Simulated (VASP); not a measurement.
YSb:

```xyz
2
Lattice="0.0000 3.0950 3.0950 3.0950 0.0000 3.0950 3.0950 3.0950 0.0000" Properties=species:S:1:pos:R:3 pbc="T T T"
Sb    0.0000    0.0000    0.0000
Y     3.0950    3.0950    3.0950
```

Base run:

```yaml
Program: VASP 6.6.1
Functional: TPSS
Potentials_or_basis: VASP PAW PBE potentials, release 64 (Sb, Y_sv)
Cutoff: 520 eV
k_mesh: 8 × 8 × 8
Occupations: fermi-dirac, width 0.05 eV
Spin: no spin polarisation
```

Its results: pressure 0.1 GPa.

Question: The run is repeated on the same cell with these changes: functional from TPSS to revTPSS. What comes out?

Answer: Pressure -0.8 GPa.

Caveats: the PAW data sets were made with another functional, which shifts forces and pressure a little.

Cost: of two timed runs behind this, the shorter needed 5 min of wall time and the longer 6.5 min, on one MPI rank of Intel Xeon Platinum 8488C (Sapphire Rapids). Shared hosts.
